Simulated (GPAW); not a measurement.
Runs of GPAW 26.7.0 on InP. The structure is cubic, space group F-43m (No. 216). The conventional cell has a = 5.861 Å, b = 5.861 Å, c = 5.861 Å, α = 90.00°, β = 90.00°, γ = 90.00°. Around In (site symmetry -43m) lie 4 P at 2.54 Å. P (site symmetry -43m) has 4 In at 2.54 Å as nearest neighbours. 

```tsv
task	level	potentials or basis	cell	k mesh	cutoff (eV)	smearing	optimizer	fmax	max steps	convergence	target pressure	mesh quality	gap on the mesh (eV)	pressure (GPa)	relaxed volume (Å³/atom)
relaxation of cell and atoms	PBEsol+D3(BJ)	PAW data sets generated in the run's folder for this functional, pw	relaxed	8 × 8 × 8	600	fermi-dirac 0.05 eV	BFGS	0.02 eV/Å	60	density=1e-05 forces=0.0001	-	not flagged	0.73	0.0	24.60
relaxation of cell and atoms	PBEsol+D4	PAW data sets generated in the run's folder for this functional, pw	relaxed	8 × 8 × 8	600	fermi-dirac 0.05 eV	BFGS	0.02 eV/Å	60	density=1e-05 forces=0.0001	-	not flagged	0.68	0.0	(a)
relaxation of cell and atoms	PBEsol	PAW data sets generated in the run's folder for this functional, pw	relaxed to 30 GPa	8 × 8 × 8	600	fermi-dirac 0.05 eV	BFGS	0.02 eV/Å	60	density=1e-05 forces=0.0001	30 GPa	not flagged	1.11	30.0	-
relaxation of cell and atoms	PBEsol	PAW data sets generated in the run's folder for this functional, pw	relaxed to 5 GPa	8 × 8 × 8	600	fermi-dirac 0.05 eV	BFGS	0.02 eV/Å	60	density=1e-05 forces=0.0001	5 GPa	not flagged	(b)	5.0	-
```

Alike in all rows: no spin polarisation.

Q: Estimate the missing entries.

A: (a) 24.86; (b) 0.92.

Caveats: the real-space grid changes only in steps as the cell moves; spin-orbit coupling is left out, which moves the levels of the heavy elements; the volume moved by over 15 % at a fixed basis, so the end points are rough (some runs).

A k mesh can miss the band edges, and the runs leave out spin-orbit coupling on In.

Wall-clock times with 2 atoms in the input: PBEsol cell relaxation (2 runs), 31 to 40 s each on one thread of Intel Xeon 6975P-C (Granite Rapids); PBEsol+D3(BJ) cell relaxation, 55 s on one thread of Intel Xeon Platinum 8488C (Sapphire Rapids); PBEsol+D4 cell relaxation, 91 s on one thread of Intel Xeon Platinum 8488C (Sapphire Rapids). Each time covers all that its run computed. The hosts were shared with other jobs, which can slow a run.
